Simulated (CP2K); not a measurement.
Runs of CP2K 2026.2 on CdTe. Symmetry: F-43m, No. 216, cubic system. The conventional cell has a = 6.410 Å, b = 6.410 Å, c = 6.410 Å, α = 90.00°, β = 90.00°, γ = 90.00°. Te (site symmetry -43m) is surrounded by 4 Cd at 2.78 Å. Cd (site symmetry -43m) has 4 Te at 2.78 Å as nearest neighbours. 

```csv
task,level,potentials or basis,cell,k mesh,smearing,EPS_DEFAULT,k points reduced by the point group,NGRIDS,CUTOFF of the grids,points a segment of the path (NPOINTS),gap on the mesh (eV),pressure (GPa),relaxed volume (Å³/atom)
single point,PBE,"POTENTIAL_UZH Te GTH-PBE-q6, Cd GTH-PBE-q12; TZVP-MOLOPT-PBE-GTH basis",as given,7 × 7 × 7,fermi-dirac 0.05 eV,1.0E-10,yes,4,450 Ry,-,0.88,4.9,-
band structure,r2SCAN,"POTENTIAL_UZH Te GTH-SCAN-q6, Cd GTH-SCAN-q12; TZVP-MOLOPT-SCAN-GTH basis",as given,7 × 7 × 7,fermi-dirac 0.05 eV,1.0E-9,yes,4,675 Ry,10,(b),(a),-
band structure,PBEsol,"POTENTIAL_UZH Te GTH-PBE-q6, Cd GTH-PBE-q12; TZVP-MOLOPT-PBE-GTH basis",as given,7 × 7 × 7,fermi-dirac 0.01 eV,1.0E-9,yes,4,450 Ry,8,0.73,2.9,-
band structure,LDA,"POTENTIAL_UZH Te GTH-PBE-q6, Cd GTH-PBE-q12; TZVP-MOLOPT-PBE-GTH basis",as given,7 × 7 × 7,fermi-dirac 0.05 eV,1.0E-10,yes,4,675 Ry,6,(d),1.9,-
relaxation of cell and atoms,PBE+D4,"POTENTIAL_UZH Te GTH-PBE-q6, Cd GTH-PBE-q12; DZVP-MOLOPT-PBE-GTH basis",relaxed,6 × 6 × 6,fermi-dirac 0.05 eV,1.0E-10,-,4,450 Ry,-,0.64,0.0,34.87
band structure,PBEsol,"POTENTIAL_UZH Te GTH-PBE-q6, Cd GTH-PBE-q12; TZVP-MOLOPT-PBE-GTH basis",as given,7 × 7 × 7,fermi-dirac 0.1 eV,1.0E-9,yes,4,450 Ry,10,0.73,2.9,-
band structure,vdW-DF2,"POTENTIAL_UZH Te GTH-PBE-q6, Cd GTH-PBE-q12; TZVP-MOLOPT-PBE-GTH basis",as given,7 × 7 × 7,fermi-dirac 0.05 eV,1.0E-10,yes,4,675 Ry,6,0.88,8.5,-
relaxation of cell and atoms,PBE+D2,"POTENTIAL_UZH Te GTH-PBE-q6, Cd GTH-PBE-q12; DZVP-MOLOPT-PBE-GTH basis",relaxed,6 × 6 × 6,fermi-dirac 0.05 eV,1.0E-10,-,4,450 Ry,-,0.65,0.0,(c)
band structure,TB-mBJ,"POTENTIAL_UZH Te GTH-PBE-q6, Cd GTH-PBE-q12; TZVP-MOLOPT-PBE-GTH basis",as given,7 × 7 × 7,fermi-dirac 0.05 eV,1.0E-10,yes,5,675 Ry,8,0.67,-,-
relaxation of cell and atoms,PBE+D3,"POTENTIAL_UZH Te GTH-PBE-q6, Cd GTH-PBE-q12; DZVP-MOLOPT-PBE-GTH basis",relaxed,6 × 6 × 6,fermi-dirac 0.05 eV,1.0E-10,-,4,450 Ry,-,0.62,0.0,35.04
band structure,PBE,"POTENTIAL_UZH Te GTH-PBE-q6, Cd GTH-PBE-q12; TZVP-MOLOPT-PBE-GTH basis",as given,7 × 7 × 7,fermi-dirac 0.05 eV,1.0E-10,yes,4,675 Ry,6,0.88,4.9,-
```

Alike in all rows: no spin polarisation.

**Question.** Estimate the missing entries.

**Answer.** (a) 3.3; (b) 1.27; (c) 34.79; (d) 0.61.

Caveats: spin-orbit coupling is left out, which moves the levels of the heavy elements; the basis of atomic orbitals isn't converged, which shifts pressures, moduli and gaps; the potentials were made for another functional, which shifts forces and pressure (some runs); the run breaks the cell's symmetry a little (some runs); an odd mesh through Γ misses points on the zone boundary, where band edges often lie (some runs); this is a model potential without an energy functional, so only levels have meaning (some runs).

A k mesh can miss the band edges, and the runs leave out spin-orbit coupling on Cd, Te.

Not every run made on this cell is shown here.

Time and hardware: 11 timed runs behind this (inputs of 2 atoms) took 13 to 73 s of wall time each (median 30 s), on 1 to 2 threads of Arm Neoverse V1 or Arm Neoverse V2. Among them: PBEsol band structure (2 runs), 13 to 19 s each on 1 to 2 threads; PBE band structure, 26 s on one thread; vdW-DF2 band structure, 30 s on one thread; r2SCAN band structure, 45 s on one thread; PBE+D2 cell relaxation, 69 s on one thread; PBE+D3 cell relaxation, 73 s on one thread. Launch command of the longest: `OMP_NUM_THREADS=1 cp2k.psmp -i cdte_vcrelax.inp -o cdte_vcrelax.out`. The times give a sense of scale, and aren't a controlled comparison. The hosts were shared with other jobs, which can slow a run.
